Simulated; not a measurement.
The system is SbAs.

```
CELL_PARAMETERS angstrom
2.03271 1.17359 3.71659
-2.03271 1.17359 3.71659
0.00000 -2.34718 3.71659
ATOMIC_POSITIONS crystal
Sb 0.77090 0.77090 0.77090
As 0.22910 0.22910 0.22910
```

The cell is a database's computed one.

```yaml
Program: an electronic-structure code
Task: relaxation of cell and atoms
Functional: BLYP
Dispersion: D3(BJ)
Potentials_or_basis: built-in PAW
Cutoff: "420 eV (not typed: the program's choice for these potentials)"
k_mesh: 8 × 8 × 8
Occupations: fermi-dirac, width 0.05 eV
Spin: no spin polarisation
```

At the start: volume 26.60 Å³/atom.

Where does the relaxation end?

It ends after 6 steps and the volume is 25.62 Å³/atom (-3.7 %); space group R3m (No. 160, to 0.05 Å).

The path:
| step | energy change (eV) | largest force (eV/Å) | volume (Å³) |
| --- | --- | --- | --- |
| 1 | 0.0000 | 0.1633 | 53.20 |
| 2 | -0.0029 | 0.2118 | 50.26 |
| 3 | -0.0142 | 0.0381 | 51.30 |
| 4 | -0.0149 | 0.0138 | 51.29 |
| 5 | -0.0150 | 0.0015 | 51.25 |
| 6 | -0.0146 | 0.0015 | 51.25 |

Final structure:
```yaml
crystal:
  lattice:
    - [2.03603, 1.17550, 3.56882]
    - [-2.03603, 1.17550, 3.56882]
    - [0.00000, -2.35101, 3.56882]
  atoms:
    - { symbol: Sb, position: [0.76775, 0.76775, 0.76775] }
    - { symbol: As, position: [0.23226, 0.23226, 0.23226] }
```

Caveat: the plane-wave basis is chosen anew once the cell has moved, so the energies of steps on either side of that aren't comparable; pairwise dispersion overbinds metals, which lowers pressure and volume; the PAW data sets come from PBE, with cores solved anew for the run's functional, which leaves a small shift of forces and pressure.

The BLYP+D3(BJ) cell relaxation behind this (2 atoms in its input) needed 15 s (wall time) on 2 threads of Arm Neoverse V2, with a peak memory of 0.41 GiB. The command was `dft run input.yaml --threads 2 --pin off --max-ram 5120MiB --backend cpu --events-out ev --progress --plain --runs-dir out`. The host was shared, so the time is rough. The program was a development build.
